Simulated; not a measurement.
## How FeRh answers to pressure

```
Fe Rh
1.0
     2.99300    0.00000    0.00000
     0.00000    2.99300    0.00000
     0.00000    0.00000    2.99300
Fe Rh
1 1
Direct
  0.00000 0.00000 0.00000
  0.50000 0.50000 0.50000
```

Conventional cell: a = 2.993 Å, b = 2.993 Å, c = 2.993 Å, α = 90.00°, β = 90.00°, γ = 90.00°. Around Fe (atom 1) lie 8 Rh at 2.59 Å. Rh (atom 2) has 8 Fe at 2.59 Å as nearest neighbours.

The cell is COD entry 1541194, as deposited and not checked against the literature; nothing was relaxed.

The magnetic state is the one reached from the start moments; no search over orders was made, so it needn't be the ground state.

Computed with DFT, PBE, all-electron LAPW, scalar-relativistic.

The runs use a Γ-centred 11×11×11 k mesh, Fermi–Dirac smearing of 0.08 eV, basis error target 0.5 meV/atom, spin-polarised from start moments Fe1 3 μB.

The cell is scaled evenly with fractional coordinates held.

| V/V(cell) | P (GPa) | cell moment (μB) |
| --- | --- | --- |
| 0.9405 | 17.88 | 4.143 |
| 0.9700 | 9.97 | 4.189 |
| 1.0000 | 3.13 | 4.228 |
| 1.0300 | -2.65 | 4.261 |

(1) From the rows at 0.9700 and 1.0300, what is the bulk modulus at the cell's volume?

(2) How does the moment scale with volume?

(3) Predict the row at V/V(cell) = 1.0600. How far is a linear estimate of P off?

Answers

(1) B = −ΔP/Δln V = −[(-2.65) − (9.97)]/0.06002 = 210.3 GPa.

(2) dln M/dln V = ln(4.261/4.189)/0.06002 = 0.28: expansion raises it.

(3) P = -7.56 GPa, moment 4.286 μB. The linear estimate P(cell) − B ln(V/V(cell)) = -9.12 GPa misses by 1.56 GPa, since the modulus falls on expansion.

Time and hardware: 5 timed runs behind this (inputs of 2 atoms) took 24 to 31 s of wall time each (median 26 s), on one thread (processor not recorded). The program was a development build.
